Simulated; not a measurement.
## NaGdSe2: the effect of functional

Crystal: NaGdSe2.

```xyz
4
Lattice="2.0854 1.2040 6.9123 -2.0854 1.2040 6.9123 0.0000 -2.4080 6.9123" Properties=species:S:1:pos:R:3 pbc="T T T"
Gd    0.0000    0.0000    0.0000
Se    0.0000    0.0000    5.2976
Se    0.0000    0.0000   15.4394
Na    0.0000    0.0000   10.3685
```

The cell comes from a database or a generator and needn't be the stable form of this composition.

Alike in all runs:

```yaml
Program: an electronic-structure code
Task: band structure
Potentials_or_basis: built-in PAW
k_mesh: 8 × 8 × 8
Occupations: fermi-dirac, width 0.05 eV
Spin: collinear spin, ferromagnetic start
Starting_moments: "[7.0, 0.0, 0.0, 0.0] μB"
```

```csv
functional,cutoff,gap on the mesh (eV),pressure (GPa),largest force (eV/Å)
LDA,420 eV (not typed: the program's choice for these potentials),1.13,-3.3,0.29
PBEsol,420 eV (not typed: the program's choice for these potentials),1.27,-1.5,0.20
r2SCAN,500 eV (not typed: the program's choice for these potentials),?,?,?
```

Problem. What does the run with functional r2SCAN give?

Solution. gap on the mesh 1.93 eV; pressure 0.1 GPa; largest force 0.01 eV/Å.

Caveats: spin-orbit coupling is left out, which moves the levels of the heavy elements; a cell with one magnetic atom can't hold antiferromagnetic order, which such compounds often take; without U or exact exchange the f levels are misplaced, which can shift volumes; the PAW data sets come from PBE, with cores solved anew for the run's functional, which leaves a small shift of forces and pressure; the magnetic or orbital state may not be the lowest (some runs).

Wall-clock times with 4 atoms in the input: PBEsol band structure, 82 s; LDA band structure, 86 s; r2SCAN band structure, 2.3 min. They ran on 2 threads of Intel Xeon at 2.5 GHz (Skylake/Cascade Lake). Launch command: `dft run input.yaml --threads 2 --pin off --max-ram 5632MiB --backend cpu --events-out ev --progress --plain --runs-dir out`. This isn't a like-for-like benchmark. The hosts were shared, so the times are rough. The program was a development build.
